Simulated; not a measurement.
Crystal: SnSe.

```
CELL_PARAMETERS angstrom
11.42000 0.00000 0.00000
0.00000 4.19000 0.00000
0.00000 0.00000 4.46000
ATOMIC_POSITIONS crystal
Sn 0.87700 0.75000 0.90900
Sn 0.62300 0.25000 0.40900
Sn 0.37700 0.75000 0.59100
Sn 0.12300 0.25000 0.09100
Se 0.64300 0.75000 0.98400
Se 0.85700 0.25000 0.48400
Se 0.14300 0.75000 0.51600
Se 0.35700 0.25000 0.01600
```

```yaml
Program: an electronic-structure code
Task: relaxation of cell and atoms
Functional: BLYP
Potentials_or_basis: built-in PAW
Cutoff: "420 eV (not typed: the program's choice for these potentials)"
k_mesh: 3 × 6 × 6
Occupations: fermi-dirac, width 0.05 eV
Spin: no spin polarisation
```

At the start: volume 26.68 Å³/atom.

Q: How do energy, volume and symmetry change on relaxing?

A: It ends after 14 steps and the volume is 36.41 Å³/atom (+36.5 %); space group Pnma (No. 62, to 0.05 Å).

Step by step:
| step | energy change (eV) | largest force (eV/Å) | volume (Å³) |
| --- | --- | --- | --- |
| 1 | 0.0000 | 0.3578 | 213.41 |
| 2 | -0.5820 | 0.2633 | 239.68 |
| 3 | -0.7399 | 0.0857 | 253.20 |
| 4 | -0.7993 | 0.0965 | 271.84 |
| 5 | -0.8082 | 0.0725 | 275.83 |
| 6 | -0.8207 | 0.0246 | 276.22 |
| 7 | -0.8219 | 0.0035 | 276.41 |
| 8 | -0.8392 | 0.0067 | 276.41 |
| 9 | -0.8421 | 0.0092 | 280.64 |
| 10 | -0.8433 | 0.0062 | 285.35 |
| 11 | -0.8435 | 0.0053 | 287.20 |
| 12 | -0.8435 | 0.0018 | 289.70 |
| 13 | -0.8435 | 0.0011 | 291.29 |
| 14 | -0.8452 | 0.0014 | 291.29 |

Final structure:
```
Sn Se
1.0
    13.65329    0.00000    0.00000
     0.00000    4.27335    0.00000
     0.00000    0.00000    4.99251
Sn Se
4 4
Direct
  0.85730 0.75000 0.80625
  0.64270 0.25000 0.30625
  0.35730 0.75000 0.69375
  0.14270 0.25000 0.19375
  0.65709 0.75000 0.93104
  0.84291 0.25000 0.43104
  0.15709 0.75000 0.56896
  0.34291 0.25000 0.06896
```

Caveat: the volume moved by over 15 %; the plane-wave basis is chosen anew once the cell has moved, so the energies of steps on either side of that aren't comparable; this functional lacks dispersion, which binds the layers, so the pressure and a relaxed spacing across them are unreliable, and here the layers came unbound; the volume moved by +36 % from the deposited cell, more than functionals usually miss; the PAW data sets come from PBE, with cores solved anew for the run's functional, which leaves a small shift of forces and pressure.

Time and hardware: the BLYP cell relaxation behind this (8 atoms in its input) took 13 min (wall time) on 2 threads of Intel Xeon at 2.5 GHz (Skylake/Cascade Lake), with a peak memory of 0.93 GiB. Launch command: `dft run input.yaml --threads 2 --pin off --max-ram 5120MiB --backend cpu --events-out ev --progress --plain --runs-dir out`. The host was shared, so the time is rough. The program was a development build.
